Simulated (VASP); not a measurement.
# GaAgS₂: convergence, electric field gradients

GaAgS₂, I-42d (no. 122), 8 atoms in the cell. PBE, electric field gradients; PAW potentials Ag_GW, Ga_d_GW, S_GW (PBE set). VASP 6.6.1.

Wanted: Vzz within 1 %; asymmetry within 0.03.

POSCAR:
```
GaAgS2
1.0
   -2.8770000000      2.8770000000      5.1475000000
    2.8770000000     -2.8770000000      5.1475000000
    2.8770000000      2.8770000000     -5.1475000000
Ag Ga S
2 2 4
Direct
    0.7500000000      0.2500000000      0.5000000000
    0.0000000000      0.0000000000      0.0000000000
    0.2500000000      0.7500000000      0.5000000000
    0.5000000000      0.5000000000      0.0000000000
    0.1790000000      0.6250000000      0.0540000000
    0.8750000000      0.8210000000      0.4460000000
    0.5710000000      0.1250000000      0.9460000000
    0.3750000000      0.4290000000      0.5540000000
```

The series start from ENCUT (eV): 650; k mesh: 6 × 6 × 6; EDIFF (eV): 1e-7; PREC: Accurate; LREAL: no; ALGO: Normal. Each series keeps the choices made before it, and each single choice may use up half of a tolerance.

## ENCUT (eV)

| ENCUT (eV) | Vzz, largest deviation against the largest value | Asymmetry, largest deviation | SCF iterations | Time (s) |
|---|---|---|---|---|
| 400 | 0.075 % | 0.001 | 15 | 85 |
| 550 | 0.11 % | 0.001 | 15 | 119 |
| 650 | 0.038 % | 0.001 | 15 | 173 |
| 750 | 0.02 % | 0.000 | 15 | 210 |
| 850 | 0.015 % | 0.000 | 15 | 276 |
| 1050 (reference) | 0 % | 0.000 | 15 | 430 |

Chosen: 400, the loosest value from which every tighter one stays within half of the tolerance.

## k mesh

| k mesh | Vzz, largest deviation against the largest value | Asymmetry, largest deviation | SCF iterations | Time (s) |
|---|---|---|---|---|
| 2 × 2 × 2 | 3.2 % | 0.024 | 16 | 31 |
| 3 × 3 × 3 | 0.49 % | 0.005 | 15 | 39 |
| 4 × 4 × 4 | 0.041 % | 0.001 | 15 | 58 |
| 5 × 5 × 5 | 0.01 % | 0.000 | 15 | 74 |
| 6 × 6 × 6 | 0.0038 % | 0.000 | 15 | 85 |
| 8 × 8 × 8 | 0.0013 % | 0.000 | 15 | 168 |
| 10 × 10 × 10 (reference) | 0 % | 0.000 | 15 | 277 |

Chosen: 3 × 3 × 3.

## EDIFF (eV)

| EDIFF (eV) | Vzz, largest deviation against the largest value | Asymmetry, largest deviation | SCF iterations | Time (s) |
|---|---|---|---|---|
| 0.0001 | 0.0064 % | 0.000 | 12 | 30 |
| 1e-5 | 0.0038 % | 0.000 | 13 | 35 |
| 1e-6 | 0.0051 % | 0.000 | 13 | 32 |
| 1e-7 | 0.0026 % | 0.000 | 15 | 39 |
| 1e-8 (reference) | 0 % | 0.000 | 16 | 36 |

Chosen: 0.0001.

## PREC

| PREC | Vzz, largest deviation against the largest value | Asymmetry, largest deviation | SCF iterations | Time (s) |
|---|---|---|---|---|
| Accurate | 0 % | 0.000 | 12 | 30 |
| Normal | 1.1 % | 0.144 | 12 | 13 |

Chosen: Accurate; no other choice that stays within half of the tolerance saves 30 % of the time.

## LREAL

| LREAL | Vzz, largest deviation against the largest value | Asymmetry, largest deviation | SCF iterations | Time (s) |
|---|---|---|---|---|
| no | 0 % | 0.000 | 12 | 30 |
| Auto | 0.0013 % | 0.000 | 12 | 55 |

Chosen: no.

## ALGO

| ALGO | Vzz, largest deviation against the largest value | Asymmetry, largest deviation | SCF iterations | Time (s) |
|---|---|---|---|---|
| Normal | 0 % | 0.000 | 12 | 30 |
| Fast | 0.25 % | 0.006 | 18 | 46 |
| All | 0.013 % | 0.000 | 18 | 46 |

Chosen: Normal.

## All choices together

| Input | Vzz, largest deviation against the largest value | Asymmetry, largest deviation | Time (s) |
|---|---|---|---|
| defaults, on a 5 × 5 × 5 mesh (naive) | 1.2 % | 0.148 | 18 |
| chosen settings | 0.5 % | 0.005 | 30 |
| reference settings throughout | 0 % | 0.000 | 1476 |

The tolerance is met.

Values of the reference run: Vzz: 50.36, 50.36, -3.779, -3.779, -78.47, -78.47, -78.47, -78.47 V/A^2; Asymmetry: 0, 0, 0, 0, 0.916, 0.916, 0.916, 0.916.

## The input

INCAR:
```
SYSTEM = GaAgS2
  GGA = PE
  PREC = Accurate
  ENCUT = 400
  EDIFF = 1E-4
  LREAL = .FALSE.
  LASPH = .TRUE.
  ALGO = Normal
  NELM = 120
  LWAVE = .FALSE.
  LCHARG = .FALSE.
  ISMEAR = 0
  SIGMA = 0.02
  LEFG = .TRUE.
  QUAD_EFG = 0 171 -67.8
  KPAR = 4
```

KPOINTS:
```
Automatic mesh
0
Gamma
  3 3 3
  0 0 0
```

Commands:
```
cat potpaw_PBE.64/Ag_GW/POTCAR potpaw_PBE.64/Ga_d_GW/POTCAR potpaw_PBE.64/S_GW/POTCAR > POTCAR
mpirun -np 4 vasp_std > vasp.out
```

Limits: Where the asymmetry is near 1, two components of opposite sign are almost equal, so the sign of Vzz can flip with a small change; percentages are of the largest Vzz in the cell, so sites with smaller gradients are off by more.

The chosen input took VASP 6.6.1 30 s on 4 cores (Intel Xeon Platinum 8375C @ 2.90GHz (Ice Lake)), a shared host.
